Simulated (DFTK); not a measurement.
## NbC (Niobocarbide): equation of state with PBE

NbC (Niobocarbide):

```
Nb C
1.0
     0.00000    2.23455    2.23455
     2.23455    0.00000    2.23455
     2.23455    2.23455    0.00000
Nb C
1 1
Direct
  0.00000 0.00000 0.00000
  0.50000 0.50000 0.50000
```

```yaml
Program: DFTK 0.8.2
Task: equation of state
Functional: PBE
Potentials_or_basis: dojo.nc.sr.pbe.v0_4_1.standard.upf (PBE)
Cutoff: 1116 eV
k_mesh: 10 × 10 × 10
Occupations: fermi-dirac, width 0.05 eV
Spin: no spin polarisation
Valence_electrons: C 4, Nb 13
Volume_scales: "[0.94, 0.96, 0.98, 1.0, 1.02, 1.04, 1.06]"
SCF_tolerance_on_the_density: 1e-06
```

| Quantity | Value |
| --- | --- |
| Equilibrium volume | 11.28 Å³/atom |
| Bulk modulus | 300 GPa |
| Pressure derivative of the bulk modulus | 4.2 |

Energy against volume, from the lowest point:
```
volume (Å³/atom)  energy (meV/atom)
          10.488              58.89
          10.711              29.00
          10.934               9.91
          11.158               0.57
          11.381               0.00
          11.604               7.36
          11.827              21.84
```

It took 11 min on 1 thread of Intel(R) Xeon(R) Platinum 8488C (Sapphire Rapids), with other jobs on the host, peak memory 1.7 GiB.

PBE usually gives volumes a little too large and moduli too small. Zero-point motion and thermal expansion aren't in these numbers.
